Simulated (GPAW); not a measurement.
**InRh: single point with PBEsol**

The system is InRh.

```xyz
2
Lattice="3.1960 0.0000 0.0000 0.0000 3.1960 0.0000 0.0000 0.0000 3.1960" Properties=species:S:1:pos:R:3 pbc="T T T"
In    1.5309    1.5799    1.5495
Rh   -0.0105   -0.0420   -0.0174
```

The cell isn't the ideal one: atoms moved at random, drawn with an rms of 0.05 Å.

```
Program             : GPAW 26.7.0
Task                : single point
Functional          : PBEsol
Potentials or basis : PAW data sets generated in the run's folder for this functional
Cutoff              : 600 eV
Basis               : pw
k mesh              : 8 × 8 × 8
Occupations         : fermi-dirac, width 0.05 eV
Spin                : no spin polarisation
Maxiter             : 150
```

```yaml
Pressure: -0.1 GPa
Largest_force: 0.431 eV/Å
Band_gap_on_the_k_mesh: none (metal or under the smearing width)
```

Forces on the atoms (eV/Å):
```
In   0.353 -0.151  0.196
Rh  -0.353  0.151 -0.196
```

Stress tensor (GPa, compression positive):
```
-0.24 -0.19  0.25
-0.19 -0.04 -0.11
 0.25 -0.11 -0.07
```

Levels at points of the mesh, in eV from the Fermi level:
```tsv
k point	band 11	band 12	band 13	band 14	band 15	band 16	band 17	band 18
(0.00, 0.00, 0.00)	-3.39	-1.22	-1.22	-1.21	4.52	4.52	4.53	10.93
(0.00, 0.00, 0.50)	-3.41	-2.63	-2.62	-1.33	0.02	10.02	10.65	10.79
(0.00, 0.50, 0.00)	-3.41	-2.63	-2.62	-1.33	0.02	10.01	10.63	10.81
(0.00, 0.50, 0.50)	-2.40	-2.38	-1.76	-1.76	-0.53	2.92	3.63	9.95
(0.50, 0.00, 0.00)	-3.41	-2.63	-2.62	-1.33	0.03	10.09	10.64	10.73
(0.50, 0.00, 0.50)	-2.39	-2.36	-1.77	-1.77	-0.53	2.92	3.62	9.94
(0.50, 0.50, 0.00)	-2.39	-2.36	-1.77	-1.77	-0.53	2.92	3.62	9.94
(0.50, 0.50, 0.50)	-4.80	-0.47	-0.47	0.23	4.22	4.25	4.27	5.66
```

It took 90 s on 1 thread of Arm Neoverse V2, on a shared host, peak memory 0.31 GiB.
